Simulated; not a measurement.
## Cu2GeTe3 under changes of volume

One of the cells (26.791 Å³/atom); the others are scaled copies at fixed shape and fractional positions:

```
Te Ge Cu
1.0
    -2.14839    6.32258    2.95852
     2.14839   -6.32258    2.95852
     2.14839    6.32258   -2.95852
Te Ge Cu
3 1 2
Direct
  0.98131 0.98131 0.00000
  0.67777 0.00506 0.67271
  0.33235 0.00506 0.32729
  0.26215 0.76215 0.50000
  0.56888 0.73671 0.83217
  0.90454 0.73671 0.16783
```

The cell comes from a database or a generator and needn't be the stable form of this composition.

| Item | Value |
| --- | --- |
| Program | unnamed code |
| Functional | PBE |
| Potentials or basis | built-in PAW |
| Cutoff | 420 eV (not typed: the program's choice for these potentials) |
| k mesh | 8 × 8 × 8 |
| Occupations | fermi-dirac, width 0.05 eV |
| Spin | no spin polarisation |

| volume (Å³/atom) | energy over the lowest point (meV/atom) | pressure (GPa) | largest force (eV/Å) |
| --- | --- | --- | --- |
| 25.184 | 41.58 | 5.9 | 0.227 |
| 25.719 | 24.54 | 4.3 | 0.192 |
| 26.255 | 12.37 | 3.0 | 0.161 |
| 26.791 | 4.52 | 1.8 | 0.132 |
| 27.327 | ? | ? | ? |
| 27.863 | 0.00 | -0.3 | 0.102 |
| 28.399 | 2.53 | -1.2 | 0.092 |

Q: What does the run at 27.327 Å³/atom give?

A: Energy over the lowest point 0.54 meV/atom; pressure 0.7 GPa; largest force 0.114 eV/Å.

Worked out: A Birch-Murnaghan fit of order 3 (a polynomial in V^(-2/3)) to the other rows has its minimum at 27.68 Å³/atom with B0 = V·E''(V) = 49 GPa and B' = 5.0 at fixed shape and positions, which overstates the stiffness. It gives 0.54 meV/atom at 27.327 Å³/atom, against the run's 0.54, and -dE/dV = 0.7 GPa, against 0.7.

Energies are extrapolated to zero smearing.

Cost: 7 timed runs behind this (PBE single point; inputs of 6 atoms) needed 35 to 47 s of wall time each (median 37 s), on 2 threads of Intel Xeon at 2.7 GHz. Launch command: `dft run input.yaml --threads 2 --pin off --max-ram 5120MiB --backend cpu --events-out ev --progress --plain --runs-dir out`. The hosts were shared with other jobs. The program was a development build.
